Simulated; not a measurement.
Space group P4/mmm (No. 123). a = 3.070 Å, b = 3.070 Å, c = 3.818 Å, α = 90.00°, β = 90.00°, γ = 90.00°
```json
{"atom": "Hg", "site": "1a", "symmetry": "4/mmm", "x": "0.0000", "y": "0.0000", "z": "0.0000"}
{"atom": "Pd", "site": "1d", "symmetry": "4/mmm", "x": "0.5000", "y": "0.5000", "z": "0.5000"}
```

Equation of state of this HgPd structure (not necessarily the ground state), with shape and atoms relaxed at each volume where symmetry leaves them free. It has no gap at any of these volumes. These are results of an electronic-structure code, DFT PBE, scalar-relativistic, plane waves, PAW, not measurements.

Plane waves to 420 eV, a k mesh through Γ of 14×14×12 on the computed 2-atom cell and Gaussian smearing (0.10 eV); no spin polarisation.

```tsv
V (Å³/atom)	E − E(largest V) (meV/atom)	P (GPa)
15.833	72.61	21.42
16.373	12.82	14.35
16.912	-25.40	8.57
17.452	-46.02	3.86
17.992	-52.26	0.00
18.532	-46.75	-3.13
19.071	-31.70	-5.66
19.791	0.00	-8.27
```

**Question.** Fit a third-order Birch–Murnaghan equation to E(V).

**Answer.** V0 = 17.99 Å³/atom, B0 = 116 GPa, B0' = 5.9.

Spin-orbit coupling is left out, which matters for the bands of heavy elements.

Cost: 8 runs of about 3.1 core-minutes in all, on Arm Neoverse V2 (shared hosts).